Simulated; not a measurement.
The system is MnAs.

```
CELL_PARAMETERS angstrom
3.71000 0.00000 0.00000
-1.85500 3.21295 0.00000
0.00000 0.00000 5.69100
ATOMIC_POSITIONS crystal
As 0.66667 0.33333 0.75000
As 0.33333 0.66667 0.25000
Mn 0.00000 0.00000 0.50000
Mn 0.00000 0.00000 0.00000
```

Base run:

```yaml
Program: an electronic-structure code
Functional: PBEsol
Potentials_or_basis: built-in PAW
Cutoff: "420 eV (not typed: the program's choice for these potentials)"
k_mesh: 7 × 7 × 4
Occupations: fermi-dirac, width 0.05 eV
Spin: collinear spin, ferromagnetic start
Starting_moments: "[0.0, 0.0, 3.0, 3.0] μB"
Fixed_moment: 6 μB
```

Its results: pressure -10.0 GPa; site moments As -0.13; Mn +3.03 μB.

The run is repeated on the same cell with these changes: fixed moment from 6 μB to 16 μB; moments at the start from [0.0, 0.0, 3.0, 3.0] to [0.0, 0.0, 8.0, 8.0]. What comes out?

Pressure 61.4 GPa; site moments As +1.19; Mn +4.89 μB.

Caveats: the total moment is fixed, so each spin has its own Fermi level; only a ferromagnetic start was run, and an antiferromagnetic order may lie lower in energy; the PAW data sets come from PBE, with cores solved anew for the run's functional, which leaves a small shift of forces and pressure; the thresholds are loose for stress; the pressure on the cell as given is tens of GPa (some runs).

Of two timed runs behind this (PBEsol single point; inputs of 4 atoms), the shorter took 5.2 s of wall time and the longer 6.5 s, on 2 threads of Arm Neoverse V1. Launch command: `dft run input.yaml --threads 2 --pin off --max-ram 5632MiB --backend cpu --events-out ev --progress --plain --runs-dir out`. The hosts were shared, and the program was a development build.
